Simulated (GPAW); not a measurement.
Set up this calculation in GPAW 26.7.0, as an ASE script.

```
Task                : relaxation of cell and atoms
Functional          : PBEsol
Dispersion          : D4
Potentials or basis : PAW data sets generated in the run's folder for this functional
Cutoff              : 600 eV
Basis               : pw
k mesh              : 12 × 12 × 12
Occupations         : fermi-dirac, width 0.05 eV
Spin                : no spin polarisation
Target pressure     : 5 GPa
Maxiter             : 150
Optimizer           : LBFGS
Fmax                : 0.01 eV/Å
Max steps           : 60
Target pressure     : 5 GPa
Convergence         : density=1e-05 forces=0.0001
```

The structure of Pt lies in Pt.xyz:

```xyz
1
Lattice="0.0000000000 1.9609000000 1.9609000000 1.9609000000 0.0000000000 1.9609000000 1.9609000000 1.9609000000 0.0000000000" Properties=species:S:1:pos:R:3 pbc="T T T"
Pt     0.0000000000      0.0000000000      0.0000000000
```

One way to write it, as run:

run.py

```python
from ase.calculators.mixing import SumCalculator
from ase.filters import FrechetCellFilter
from ase.io import read, write
from ase.optimize import LBFGS
from ase.units import GPa
from dftd4.ase import DFTD4
from gpaw import GPAW, PW, setup_paths

setup_paths.insert(0, '.')

atoms = read('Pt.xyz')

calc = GPAW(mode=PW(600),
            xc='PBEsol',
            kpts={'size': (12, 12, 12), 'gamma': True},
            occupations={'name': 'fermi-dirac', 'width': 0.05},
            nbands=17,
            convergence={'density': 1e-05, 'forces': 0.0001},
            maxiter=150,
            txt='gpaw.txt')
atoms.calc = SumCalculator([calc, DFTD4(method='pbesol')])
opt = LBFGS(FrechetCellFilter(atoms, scalar_pressure=5 * GPa), trajectory='relax.traj', logfile='-')
done = opt.run(fmax=0.01, steps=60)
calc.write('gs.gpw')
write('result.traj', atoms)
print('Converged:', done)
print('Cell:', atoms.cell.cellpar().round(4))
print('Volume:', round(atoms.get_volume(), 4))
print(atoms.get_scaled_positions().round(5))
```

Potentials or basis: PAW data sets generated in the run's folder for this functional, pw.

The run is started by

```console
$ gpaw-setup -f PBEsol Pt
$ OMP_NUM_THREADS=1 python run.py
```

Results of the run:

```json
{"Relaxed volume": "14.57 Å³/atom", "Relaxed cell": "a = 2.742 Å, b = 2.742 Å, c = 2.742 Å, α = 60.00°, β = 60.00°, γ = 60.00°", "Space group after relaxing (to 0.05 Å)": "Fm-3m (No. 225)", "Energy change on relaxing (the enthalpy is what falls)": "-1.0 meV/atom", "Ionic steps": "4", "Pressure after relaxing": "5.0 GPa", "Band gap on the k mesh": "none (metal or under the smearing width)", "Dispersion energy per atom": "-0.465 eV"}
```

Caveat: the real-space grid changes only in steps as the cell moves; pairwise dispersion overbinds metals, which lowers pressure and volume.

It took 45 s on 1 thread of Arm Neoverse V1, with other jobs on the host, peak memory 0.19 GiB.
